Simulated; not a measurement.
**ZrAl3 under changes of volume**

One of the cells (17.004 Å³/atom); the others are scaled copies at fixed shape and fractional positions:

```xyz
4
Lattice="4.0820 0.0000 0.0000 0.0000 4.0820 0.0000 0.0000 0.0000 4.0820" Properties=species:S:1:pos:R:3 pbc="T T T"
Zr    0.0000    0.0000    0.0000
Al    2.0410    2.0410    0.0000
Al    2.0410    0.0000    2.0410
Al    0.0000    2.0410    2.0410
```

The cell comes from a database or a generator and needn't be the stable form of this composition.

* Program: an electronic-structure code
* Functional: PBE
* Potentials or basis: built-in PAW
* Cutoff: 420 eV (not typed: the program's choice for these potentials)
* k mesh: 7 × 7 × 7
* Occupations: fermi-dirac, width 0.05 eV
* Spin: no spin polarisation

```csv
volume (Å³/atom),energy over the lowest point (meV/atom),pressure (GPa)
15.984,34.92,9.4
16.324,18.16,6.6
16.664,7.11,4.0
17.004,?,?
17.344,0.00,-0.4
17.684,2.98,-2.3
18.024,9.74,-4.0
```

What does the run at 17.004 Å³/atom give?

Energy over the lowest point 1.23 meV/atom; pressure 1.7 GPa.

Worked out: A Birch-Murnaghan fit of order 3 (a polynomial in V^(-2/3)) to the other rows has its minimum at 17.27 Å³/atom with B0 = V·E''(V) = 103 GPa and B' = 4.2. It gives 1.23 meV/atom at 17.004 Å³/atom, against the run's 1.23, and -dE/dV = 1.6 GPa, against 1.7.

Energies are extrapolated to zero smearing.

Cost: 7 timed runs behind this (PBE single point; inputs of 4 atoms) took 0.84 to 1.1 s of wall time each (median 0.88 s), on 2 threads of Arm Neoverse V1. Launch command: `dft run input.yaml --threads 2 --pin off --max-ram 5120MiB --backend cpu --events-out ev --progress --plain --runs-dir out`. The hosts were shared with other jobs. The program was a development build.
